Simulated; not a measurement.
**MgPb2N2: convergence with k mesh**

MgPb2N2:

```
CELL_PARAMETERS angstrom
3.39174 0.00000 0.00000
-1.69587 2.93734 0.00000
0.00000 0.00000 9.23496
ATOMIC_POSITIONS crystal
Pb 0.32972 0.66130 0.71659
Pb 0.65432 0.32835 0.28881
Mg 0.00088 0.02502 0.00313
N 0.33052 0.65973 0.13455
N 0.66428 0.33087 0.85632
```

The cell comes from a database or a generator and needn't be the stable form of this composition.

The cell isn't the ideal one: atoms moved at random, drawn with an rms of 0.05 Å.

- Program: an electronic-structure code
- Task: convergence study
- Functional: r2SCAN
- Potentials or basis: built-in PAW earlier set
- Cutoff: 900 eV
- Density cutoff: 3600 eV
- k mesh: 3 × 3 × 1
- Occupations: fermi-dirac, width 0.1 eV
- Spin: no spin polarisation

These are the settings of the first run; the series varies k mesh, with any setting tied to it.

Hardware: 2 threads of Arm Neoverse V2, with other jobs on the host.

```
     k mesh  energy less the tightest run, at zero smearing (meV/atom)  pressure (GPa)  largest force (eV/Å)  gap on the mesh (eV)  SCF cycles  CPU time (s)  peak memory (GiB)
  3 × 3 × 1                                                     105.80           -1.80                 0.726                 0.923          11            22               0.92
  4 × 4 × 1                                                      20.37           -2.38                 0.714                 0.965          10            26               0.91
  4 × 4 × 2                                                      15.97           -2.34                 0.703                 0.859          10            37               0.95
  5 × 5 × 2                                                       3.57           -2.26                 0.699                 0.993          10            49               0.97
  7 × 7 × 2                                                       0.77           -2.24                 0.716                 0.935          10            82                1.1
  8 × 8 × 3                                                       0.26           -2.22                 0.716                 0.905          10           140                1.3
10 × 10 × 4                                                       0.05           -2.22                 0.716                 0.881          10           280                  2
12 × 12 × 4                                                       0.02           -2.22                 0.716                 0.875          10           420                2.5
15 × 15 × 5                                                       0.00           -2.22                 0.716                 0.871          10           790                4.1
```

Against the tightest run, the energy stays within 1 meV/atom from 7 × 7 × 2 on; the pressure stays within 0.1 GPa from 5 × 5 × 2 on; the largest force stays within 0.005 eV/Å from 7 × 7 × 2 on; the gap on the mesh stays within 0.01 eV from 10 × 10 × 4 on. Meshes of other sizes hit other points, so gaps and Fermi surfaces needn't settle smoothly. The tightest run that finished is the yardstick and may itself not be fully converged.

Caveat, for the tightest run too: odd divisions of the mesh miss points on the zone boundary, where band edges often lie, so the gap on the mesh can be too wide; spin-orbit coupling is left out, which as a rule narrows the gap of such compounds by several tenths of an eV; the PAW data sets come from PBE, with cores solved anew for the run's functional, which leaves a small shift of forces and pressure.
